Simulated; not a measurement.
**S₂O₅F₂: ¹⁷O NMR of the central transition**

Cell: a Materials Project structure (computed, not necessarily an observed phase), taken as it stands.

```xyz
36
Lattice="7.4942 0.0000 0.0000 0.0000 7.4942 0.0000 0.0000 0.0000 9.2495" Properties=species:S:1:pos:R:3 pbc="T T T"
S     4.3347    1.3031    5.8805
S     3.1595    6.1911    5.8805
S     2.4440    6.9066    1.2558
S     6.1911    4.3347    3.3690
S     1.3031    3.1595    3.3690
S     6.9066    5.0502    7.9937
S     0.5876    2.4440    7.9937
S     5.0502    0.5876    1.2558
O     3.9335    5.9263    4.7398
O     2.8909    5.2804    6.9096
O     1.5333    6.6380    2.2848
O     5.2804    4.6033    2.3399
O     2.2138    2.8909    2.3399
O     6.6380    5.9609    6.9647
O     0.8562    1.5333    6.9647
O     5.9609    0.8562    2.2848
O     3.7471    0.0000    2.0196
O     0.0000    3.7471    7.2299
O     0.0000    3.7471    2.6051
O     3.7471    0.0000    6.6444
O     5.3150    7.3078    0.1150
O     3.5607    1.5679    4.7398
O     0.1864    5.3150    9.1345
O     1.5679    3.9335    4.5097
O     5.9263    3.5607    4.5097
O     2.1792    0.1864    0.1150
O     7.3078    2.1792    9.1345
O     4.6033    2.2138    6.9096
F     4.4473    1.9305    0.7825
F     1.9305    3.0469    8.4670
F     5.5637    4.4473    8.4670
F     0.7002    1.8166    3.8423
F     6.7940    5.6776    3.8423
F     3.0469    5.5637    0.7825
F     1.8166    6.7940    5.4072
F     5.6776    0.7002    5.4072
```

Sites (sets of like atoms) are named by element and the number of their first atom in this list.

Computed with an electronic-structure code: DFT, r2SCAN, plane waves and PAW, scalar-relativistic, 500 eV cutoff, Γ-centred 3×3×3 k-points, Fermi–Dirac smearing 0.02 eV.

¹⁷O has I = 5/2 and Q = -25.58 mb (Pyykkö 2018); at 35.2 T its Larmor frequency is ν₀ = 203.3 MHz. Only the quadrupole interaction is simulated: positions count from each site's isotropic chemical shift, and J coupling is left out, as are shift anisotropy and dipolar coupling, which fast spinning averages.

(1) What does the ¹⁷O spectrum (fast magic-angle spinning) show for each site?

## Answers

(1) 

```json
{"site": "O9", "first shell": "1 S at 1.40 Å", "C_Q (MHz)": "-7.10", "η": "0.12", "P_Q (MHz)": "7.12", "δ_QIS (ppm)": "-7.36", "breadth (kHz)": "3.32"}
{"site": "O10", "first shell": "1 S at 1.40 Å", "C_Q (MHz)": "-7.03", "η": "0.18", "P_Q (MHz)": "7.07", "δ_QIS (ppm)": "-7.25", "breadth (kHz)": "3.32"}
{"site": "O17", "first shell": "2 S at 1.62 Å, angle 124°", "C_Q (MHz)": "-10.9", "η": "0.65", "P_Q (MHz)": "11.7", "δ_QIS (ppm)": "-19.8", "breadth (kHz)": "9.29"}
```

δ_QIS = −(ν_Q²/30ν₀²)[I(I+1) − 3/4](1 + η²/3) × 10⁶ ppm with ν_Q = 3|C_Q|/[2I(2I−1)]; it falls as 1/B₀² in ppm, and the breadth as 1/B₀ in kHz.

At O9 and O10 V_zz points along its bond to S (within 1°) in each case. At O17 V_zz runs parallel to the line that joins its two neighbours (within 1°).

The largest force is 0.6 eV/Å, so the atoms aren't at the calculated equilibrium and relaxing them would move these values.

The run behind this (36 atoms in its input) took 2.6 min on one thread of Arm Neoverse V2. The command was `dft run input.yaml --threads 1 --pin off --max-ram 2560MiB --backend cpu --events-out ev --progress --plain --runs-dir out`. The host was shared, so the time is rough. The program was a development build.
